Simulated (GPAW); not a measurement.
The system is TaS2.

```xyz
3
Lattice="3.3500 0.0000 0.0000 -1.6750 2.9012 0.0000 0.0000 0.0000 5.8600" Properties=species:S:1:pos:R:3 pbc="T T T"
Ta    0.0000    0.0000    0.0000
S     1.6750    0.9671    4.3950
S     0.0000    1.9341    1.4650
```

- Program: GPAW 26.7.0
- Task: relaxation of cell and atoms
- Functional: BLYP
- Dispersion: D3
- Potentials or basis: PAW data sets generated in the run's folder for this functional
- Cutoff: 600 eV
- Basis: pw
- k mesh: 7 × 7 × 4
- Occupations: fermi-dirac, width 0.05 eV
- Spin: no spin polarisation

At the start: pressure 11.2 GPa; volume 18.98 Å³/atom.

Task: How do energy, volume and symmetry change on relaxing?

Result: Over 13 steps the energy falls by 56.4 meV/atom and the volume is 19.89 Å³/atom (+4.8 %); space group P-3m1 (No. 164, to 0.05 Å).

The path:
| step | energy change (eV) | largest force (eV/Å) | pressure (GPa) | volume (Å³) |
| --- | --- | --- | --- | --- |
| 1 | 0.0000 | 1.4754 | 11.17 | 56.95 |
| 2 | -0.1073 | 0.7842 | 6.33 | 58.04 |
| 3 | -0.1602 | 0.0115 | 0.83 | 59.50 |
| 4 | -0.1618 | 0.0712 | 0.33 | 59.69 |
| 5 | -0.1646 | 0.1252 | -0.37 | 60.05 |
| 6 | -0.1670 | 0.1062 | -0.69 | 60.34 |
| 7 | -0.1682 | 0.0303 | -0.52 | 60.43 |
| 8 | -0.1684 | 0.0209 | -0.24 | 60.36 |
| 9 | -0.1685 | 0.0360 | -0.12 | 60.29 |
| 10 | -0.1686 | 0.0500 | 0.03 | 60.18 |
| 11 | -0.1688 | 0.0584 | 0.20 | 59.99 |
| 12 | -0.1690 | 0.0476 | 0.26 | 59.77 |
| 13 | -0.1691 | 0.0201 | 0.16 | 59.67 |

Final structure:
```
Ta S
1.0
     3.43929    0.00000    0.00000
    -1.71965    2.97852    0.00000
     0.00000    0.00000    5.82492
Ta S
1 2
Cartesian
  0.0000 0.0000 0.0000
  1.7196 0.9928 4.3166
  0.0000 1.9857 1.5084
```

Caveat: the real-space grid changes only in steps as the cell moves.

Cost: the BLYP+D3 cell relaxation behind this (3 atoms in its input) took 1.8 min of wall time on one thread of Intel Xeon 6975P-C (Granite Rapids). The host was shared with other jobs, which can slow a run.
